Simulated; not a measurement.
**BaTiO3: the effect of functional**

Crystal: BaTiO3.

```
Ba Ti O
1.0
     2.82737    1.63238    2.31839
    -2.82737    1.63238    2.31839
     0.00000   -3.26476    2.31839
Ba Ti O
1 1 3
Cartesian
  0.0000 0.0000 0.0000
  0.0000 0.0000 3.3698
  1.3885 -0.8017 2.3988
  -1.3885 -0.8017 2.3988
  0.0000 1.6033 2.3988
```

Alike in all runs:

| Quantity | Value |
| --- | --- |
| Program | unnamed code |
| Task | band structure |
| Potentials or basis | all-electron LAPW, scalar-relativistic |
| Cutoff | 408 eV (chosen from the basis error) |
| Basis error allowed | 0.002 eV/atom |
| k mesh | 7 × 7 × 7 |
| Occupations | fermi-dirac, width 0.05 eV |
| Spin | no spin polarisation |

```csv
functional,gap on the mesh (eV),pressure (GPa),largest force (eV/Å)
LDA,2.41,-5.9,0.16
PBEsol,2.45,-1.2,0.14
r2SCAN,?,?,?
```

What does the run with functional r2SCAN give?

gap on the mesh 2.85 eV; pressure 1.8 GPa; largest force 0.13 eV/Å.

Caveats: spin-orbit coupling is left out, which moves the levels of the heavy elements.

A k mesh can miss the band edges.

Runs at the PBE level aren't shown here.

Wall time of the runs with 5 atoms in the input: LDA band structure, 40 s; PBEsol band structure, 40 s; r2SCAN band structure, 41 s. They ran on 4 threads of Arm Neoverse V1. The times give a sense of scale, and aren't a controlled comparison. The hosts were shared, and the program was a development build.
